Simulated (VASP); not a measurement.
Runs of VASP 6.6.1 on ScPt. It takes space group Pm-3m (No. 221, cubic). Conventional cell: a = 3.263 Å, b = 3.263 Å, c = 3.263 Å, α = 90.00°, β = 90.00°, γ = 90.00°. Sc (site symmetry m-3m) is surrounded by 8 Pt at 2.83 Å. Pt (site symmetry m-3m) is surrounded by 8 Sc at 2.83 Å. The cell comes from a database or a generator and needn't be the stable form of this composition.

```csv
level,k mesh,cutoff (eV),smearing,gap on the mesh (eV),pressure (GPa)
r2SCAN,12 × 12 × 12,520,gaussian 0.1 eV,none,4.0
PBEsol,20 × 20 × 20,520,gaussian 0.1 eV,none,-0.3
PBEsol,12 × 12 × 12,900,gaussian 0.1 eV,none,0.0
PBEsol,12 × 12 × 12,520,gaussian 0.5 eV,none,(a)
PBEsol,12 × 12 × 12,700,gaussian 0.1 eV,none,0.0
```

Alike in all rows: task single point; potentials or basis VASP PAW PBE potentials, release 64 (Sc_sv, Pt); no spin polarisation; cell as given.

Problem. Estimate the missing entries.

Solution. (a) -0.2.

Caveats: the PAW data sets were made with another functional, which shifts forces and pressure a little.

A k mesh can miss the band edges, and the runs leave out spin-orbit coupling on Pt.

A gap of «none» marks a metal or a gap under the smearing width.

Wall time of the runs with 2 atoms in the input: PBEsol single point (4 runs), 44 s to 3.2 min each; r2SCAN single point, 2.6 min. They ran on one MPI rank of Intel Xeon Platinum 8259CL (Skylake/Cascade Lake). Launch command: `mpirun -np 1 vasp_std > vasp.out`. This isn't a like-for-like benchmark. The hosts were shared with other jobs.
